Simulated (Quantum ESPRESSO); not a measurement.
# NiS under changes of volume

One of the cells (13.562 Å³/atom); the others are scaled copies at fixed shape and fractional positions:

```
Ni S
1.0
     3.42500    0.00000    0.00000
    -1.71250    2.96614    0.00000
     0.00000    0.00000    5.34000
Ni S
2 2
Direct
  0.00000 0.00000 0.50000
  0.00000 0.00000 0.00000
  0.66667 0.33333 0.75000
  0.33333 0.66667 0.25000
```

- Program: Quantum ESPRESSO 7.5
- Functional: LDA
- Potentials or basis: GBRV 1.5 LDA
- Cutoff: 612 eV
- Density cutoff: 4898 eV
- k mesh: 9 × 9 × 5
- Occupations: fermi-dirac, width 0.05 eV
- Spin: collinear spin, ferromagnetic start
- Starting moments: [1.0, 1.0, 0.0, 0.0] μB

| volume (Å³/atom) | energy over the lowest point (meV/atom) | pressure (GPa) |
| --- | --- | --- |
| 12.749 | 0.00 | -4.3 |
| 13.020 | 9.55 | -7.2 |
| 13.291 | 23.99 | -10.0 |
| 13.562 | 42.73 | -12.3 |
| 13.834 | 65.29 | -14.5 |
| 14.105 | 91.16 | -16.3 |
| 14.376 | ? | ? |

Problem. What does the run at 14.376 Å³/atom give?

Solution. Energy over the lowest point 120.01 meV/atom; pressure -17.9 GPa.

Worked out: A Birch-Murnaghan fit of order 3 (a polynomial in V^(-2/3)) to the other rows has its minimum at 12.43 Å³/atom, just outside them, with B0 = V·E''(V) = 173 GPa and B' = 4.8 at fixed shape and positions, which overstates the stiffness. It gives 119.93 meV/atom at 14.376 Å³/atom, against the run's 120.01, and -dE/dV = -17.8 GPa, against -17.9.

Energies are extrapolated to zero smearing.

Timing: 7 timed runs behind this (LDA single point; inputs of 4 atoms) took 68 to 78 s of wall time each (median 73 s), on 2 MPI ranks of Intel Xeon Platinum 8375C (Ice Lake). Launch command: `OMP_NUM_THREADS=1 mpirun -n 2 pw.x -nk 2 -in pw.in > pw.out`. The hosts were shared with other jobs, which can slow a run.
